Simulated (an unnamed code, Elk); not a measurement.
# Deep levels in Bi

```
CELL_PARAMETERS angstrom
2.27300 1.31232 3.95400
-2.27300 1.31232 3.95400
0.00000 -2.62463 3.95400
ATOMIC_POSITIONS crystal
Bi 0.23389 0.23389 0.23389
Bi 0.76611 0.76611 0.76611
```

Atoms are numbered in the order listed.

The structure is an experimental refinement, used without relaxation.

The calculation used DFT, PBE, all-electron APW+lo, Dirac cores, scalar-relativistic bands in Elk 11.2.3 with local patches.

Numerical set-up: a Γ-centred 8×8×8 k mesh, Fermi–Dirac smearing of 0.0544 eV, R·Kmax = 8 on the mean sphere radius, lmax = 10, no spin polarisation; the unnamed code's LAPW agrees with Elk's plain run of this crystal in finding no gap (where the two part, Elk's levels and gaps are left out).

Levels are Kohn–Sham eigenvalues in eV below the Fermi level. Cores are solved by the Dirac equation on point nuclei, without Breit or QED terms; the bands are scalar-relativistic. These are initial-state values: measured binding energies are usually larger (except deep s levels of the heaviest atoms), while splittings and shifts carry over better.

Bi1 (sphere radius 2.68 bohr, 80.91 e inside): 1s 90518.6, 2s 16245.2, 2p1/2 15605.4, 2p3/2 13285.2, 3s 3917.5, 3p1/2 3629.0, 3p3/2 3109.5, 3d3/2 2638.0, 3d5/2 2527.8, 4s 895.77, 4p1/2 770.40, 4p3/2 642.37, 4d3/2 438.81, 4d5/2 414.92, 4f5/2 150.79, 4f7/2 145.30, 5s 152.94, 5p1/2 109.52, 5p3/2 84.87

(1) What are the spin–orbit splittings of the core shells of Bi1?

Shifts from these values (positive: deeper below the Fermi level) under changes of the run:

| change | Bi1 1s (eV) | Bi1 5p3/2 (eV) |
| --- | --- | --- |
| functional LDA | -70.66 | -0.19 |
| volume scaled by 1.05 | -0.04 | -0.06 |
| volume scaled by 0.95 | +0.05 | +0.07 |
| functional revPBE | +2.10 | +0.05 |
| volume scaled by 0.94 | +0.07 | +0.09 |
| volume scaled by 0.98 | +0.02 | +0.03 |
| volume scaled by 1.01 | -0.01 | -0.01 |
| volume scaled by 1.04 | -0.03 | -0.05 |
| volume scaled by 0.96 | +0.04 | +0.06 |
| volume scaled by 0.99 | +0.01 | +0.01 |
| volume scaled by 1.02 | -0.02 | -0.02 |
| volume scaled by 1.06 | -0.05 | -0.07 |

## Answers

(1) 2p 2320.2 eV, 3p 519.5 eV, 3d 110.2 eV, 4p 128.0 eV, 4d 23.9 eV, 4f 5.5 eV, 5p 24.6 eV.

Wall time of the runs with 2 atoms in the input: unnamed code, 51 s. They ran on one thread of Arm Neoverse N1 (where recorded). The times give a sense of scale. Some hosts were shared with other jobs. The unnamed code was a development build.
